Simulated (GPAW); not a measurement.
Crystal: Fe.

```
CELL_PARAMETERS angstrom
-1.44300 1.44300 1.44300
1.44300 -1.44300 1.44300
1.44300 1.44300 -1.44300
ATOMIC_POSITIONS crystal
Fe 0.00000 0.00000 0.00000
```

* Program: GPAW 26.7.0
* Task: relaxation of cell and atoms
* Functional: PBEsol
* Dispersion: D4
* Potentials or basis: PAW data sets generated in the run's folder for this functional
* Cutoff: 600 eV
* Basis: pw
* k mesh: 13 × 13 × 13
* Occupations: fermi-dirac, width 0.05 eV
* Spin: collinear spin, ferromagnetic start
* Starting moments: [3.0] μB

At the start: pressure -18.3 GPa; volume 12.02 Å³/atom.

**Question.** How do energy, volume and symmetry change on relaxing?

**Answer.** Over 4 steps the energy falls by 79.1 meV/atom and the volume is 10.81 Å³/atom (-10.0 %); space group Im-3m (No. 229, to 0.05 Å); moment 2.05 μB per cell.

The path:
| step | energy change (eV) | largest force (eV/Å) | pressure (GPa) | volume (Å³) |
| --- | --- | --- | --- | --- |
| 1 | 0.0000 | 0.0000 | -18.34 | 12.02 |
| 2 | -0.0625 | 0.0000 | -9.93 | 11.33 |
| 3 | -0.0775 | 0.0000 | 3.31 | 10.65 |
| 4 | -0.0791 | 0.0000 | -0.18 | 10.81 |

Final structure:
```
CELL_PARAMETERS angstrom
-1.39299 1.39299 1.39299
1.39299 -1.39299 1.39299
1.39299 1.39299 -1.39299
ATOMIC_POSITIONS crystal
Fe 0.00000 0.00000 0.00000
```

Caveat: each step starts from the last one's moments, so a moment once lost doesn't come back; the real-space grid changes only in steps as the cell moves; pairwise dispersion overbinds metals, which lowers pressure and volume.

The PBEsol+D4 cell relaxation behind this took 89 s of wall time on one thread of Arm Neoverse V1. The host was shared with other jobs, which can slow a run.
